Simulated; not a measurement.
Crystal: Ca2NiN2.

```
CELL_PARAMETERS angstrom
-1.78603 1.78603 6.09727
1.78603 -1.78603 6.09727
1.78603 1.78603 -6.09727
ATOMIC_POSITIONS crystal
Ni 0.00000 0.00000 0.00000
Ca 0.65319 0.65319 0.00000
Ca 0.34681 0.34681 0.00000
N 0.85669 0.85669 0.00000
N 0.14331 0.14331 0.00000
```

- Program: an electronic-structure code
- Task: single point
- Functional: PBE
- Potentials or basis: built-in PAW
- Cutoff: 420 eV (not typed: the program's choice for these potentials)
- k mesh: 10 × 10 × 10
- Occupations: fermi-dirac, width 0.05 eV
- Spin: collinear spin, ferromagnetic start
- Starting moments: [1.0, 0.0, 0.0, 0.0, 0.0] μB

On this cell: pressure 0.3 GPa; largest force 0.408 eV/Å; net moment 1.88 μB per cell; site moments Ni +0.96; Ca +0.03; N +0.25 μB; band gap on the k mesh none (metal or under the smearing width).

The same run follows on a disturbed copy (atoms moved at random, drawn with an rms of 0.05 Å):

```xyz
5
Lattice="-1.7860 1.7860 6.0973 1.7860 -1.7860 6.0973 1.7860 1.7860 -6.0973" Properties=species:S:1:pos:R:3 pbc="T T T"
Ni    0.0415   -0.0138    0.0387
Ca    0.0408   -0.0101    7.9353
Ca   -0.0697    0.0386    4.2194
N    -0.0176   -0.0130   10.4981
N     0.0180   -0.0248    1.7252
```

Problem. What does the disturbed cell give?

Solution. The energy (extrapolated to zero smearing) moves by +22.5 meV/atom; pressure 2.2 GPa; largest force 2.043 eV/Å; net moment 1.87 μB per cell; site moments Ni +0.94; Ca +0.03; N +0.25, +0.23 μB; band gap on the k mesh none (metal or under the smearing width).

Forces on the atoms (eV/Å):
```
Ni  -0.187  0.048 -1.309
Ca  -0.154  0.008  0.043
Ca   0.323 -0.210  0.238
N    0.000  0.094 -1.015
N    0.018  0.059  2.043
```

Stress tensor (GPa, compression positive):
```
-0.22 -0.15  0.41
-0.15 -0.14 -0.21
 0.41 -0.21  7.01
```

Caveats: a cell with one magnetic atom can't hold antiferromagnetic order, which such compounds often take.

Timing: of two timed runs behind this (PBE single point; inputs of 5 atoms), the shorter took 24 s of wall time and the longer 3.8 min, on 2 threads of Intel Xeon at 2.7 GHz. Launch command: `dft run input.yaml --threads 2 --pin off --max-ram 5120MiB --backend cpu --events-out ev --progress --plain --runs-dir out`. The hosts were shared, so the times are rough. The program was a development build.
